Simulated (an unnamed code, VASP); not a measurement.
## Two plane-wave programs on Mg

```
Mg
1.0
     2.74090   -1.60000   -0.41096
     2.74090    1.60000   -0.41096
    -1.44032    0.00000    2.85763
Mg
1
Direct
  0.38647 0.38647 0.27390
```

Alike in both runs: functional PBE; k mesh 14 × 14 × 14; occupations gaussian, width 0.1 eV; no spin polarisation.

The unnamed code relaxed the structure, and its values are those at the end. VASP's run is a single point on that final structure, the one shown.

|  | VASP | unnamed code |
| --- | --- | --- |
| version | VASP 6.6.1 | unnamed code |
| potentials or method | VASP PAW PBE potentials, release 64 (Mg) | scalar-relativistic, plane waves, PAW |
| plane-wave cutoff (eV) | 520 | 420 |
| valence electrons in the cell | 2 | 10 |

|  | VASP | unnamed code | unnamed code less VASP |
| --- | --- | --- | --- |
| gap on the k mesh at the Fermi level (eV) | none | none | - |
| pressure (GPa) | -0.1 | 0.0 | +0.12 |

A gap of «none» marks a metal or a gap that the smearing closes. The two sets of potentials don't hold the same shells in valence.

Cost of the runs:

- unnamed code: 31 s of wall time on 2 threads of an Intel Xeon Platinum 8259CL (Skylake/Cascade Lake), started by `dft run input.yaml --threads 2 --pin off --max-ram 5120MiB --backend cpu --events-out ev --progress --plain --runs-dir out`.

Each time is that of a single run on a host shared with other jobs, which can slow it. The unnamed code's time covers its whole relaxation, of 6 steps. The unnamed code was a development build.
